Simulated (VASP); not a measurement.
ZrOs under changes of volume

One of the cells (17.718 Å³/atom); the others are scaled copies at fixed shape and fractional positions:

```
CELL_PARAMETERS angstrom
3.28461 0.00000 0.00000
0.00000 3.28461 0.00000
0.00000 0.00000 3.28461
ATOMIC_POSITIONS crystal
Os 0.00000 0.00000 0.00000
Zr 0.50000 0.50000 0.50000
```

- Program: VASP 6.6.1
- Functional: PBE
- Potentials or basis: VASP PAW PBE potentials, release 64 (Os, Zr_sv)
- Cutoff: 520 eV
- k mesh: 8 × 8 × 8
- Occupations: fermi-dirac, width 0.05 eV
- Spin: no spin polarisation

```tsv
volume (Å³/atom)	energy over the lowest point (meV/atom)	pressure (GPa)
16.329	75.52	19.0
16.676	40.28	13.4
17.023	16.54	8.2
17.718	0.00	-0.7
18.066	?	?
18.413	19.29	-8.1
```

Problem. What does the run at 18.066 Å³/atom give?

Solution. Energy over the lowest point 5.59 meV/atom; pressure -4.6 GPa.

Worked out: A Birch-Murnaghan fit of order 3 (a polynomial in V^(-2/3)) to the other rows has its minimum at 17.67 Å³/atom with B0 = V·E''(V) = 212 GPa and B' = 3.3. It gives 5.55 meV/atom at 18.066 Å³/atom, against the run's 5.59, and -dE/dV = -4.5 GPa, against -4.6.

Energies are extrapolated to zero smearing.

Time and hardware: 6 timed runs behind this (PBE equation of state; inputs of 2 atoms) needed 24 to 37 s of wall time each (median 26 s), on one MPI rank of AMD EPYC 7R43 (Zen 3). Launch command: `mpirun -np 1 vasp_std > vasp.out`. The hosts were shared with other jobs, which can slow a run.
